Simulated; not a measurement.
Set up this calculation, as the native input.

```
Task                : relaxation of cell and atoms
Functional          : PBEsol
Potentials or basis : all-electron LAPW, scalar-relativistic
Basis error allowed : 0.002 eV/atom
k mesh              : 8 × 8 × 5
Occupations         : fermi-dirac, width 0.05 eV
Spin                : no spin polarisation
Target pressure     : 30 GPa
```

The system is Te2Pt (Moncheite).

```
CELL_PARAMETERS angstrom
4.01000 0.00000 0.00000
-2.00500 3.47276 0.00000
0.00000 0.00000 5.20100
ATOMIC_POSITIONS crystal
Pt 0.00000 0.00000 0.00000
Te 0.66667 0.33333 0.75000
Te 0.33333 0.66667 0.25000
```

These files were run (other wordings do the same):

input.yaml

```yaml
crystal:
  lattice:
    - [4.01, 0.0, 0.0]
    - [-2.005, 3.4727618692, 0.0]
    - [0.0, 0.0, 5.201]
  atoms:
    - { symbol: Pt, position: [0.0, 0.0, 0.0] }
    - { symbol: Te, position: [0.6666666667, 0.3333333333, 0.75] }
    - { symbol: Te, position: [0.3333333333, 0.6666666667, 0.25] }
kpoints:
  mp_grid: { grid: [8, 8, 5] }
scf:
  occupations: { method: fermi_dirac, width: 0.05 }
hamiltonian:
  xc: pbesol
  pseudopotentials: { kind: all_electron, lapw: { basis_error: 0.002 } }
output:
  forces: true
  stress: true
relax:
  f_tol: 0.02
  max_steps: 60
  cell: { p_target: 30 }
```

Potentials or basis: all-electron LAPW, scalar-relativistic.

Run with:

```sh
$ dft run input.yaml --threads 2 --pin off --max-ram 8192MiB --backend cpu --events-out ev --progress --plain --runs-dir out
```

It gave:

```json
{"Relaxed volume": "19.40 Å³/atom", "Relaxed cell": "a = 3.868 Å, b = 3.868 Å, c = 4.490 Å, α = 90.00°, β = 90.00°, γ = 120.00°", "Space group after relaxing (to 0.05 Å)": "P-3m1 (No. 164)", "Energy change on relaxing (the enthalpy is what falls)": "+329.9 meV/atom", "Ionic steps": "7", "Pressure after relaxing": "30.0 GPa", "Largest force after relaxing": "0.005 eV/Å"}
```

Caveat: the volume moved by over 15 %.

Run time: 50 s on 2 threads of Intel(R) Xeon(R) 6975P-C (Granite Rapids), on a shared host, peak memory 0.6 GiB.
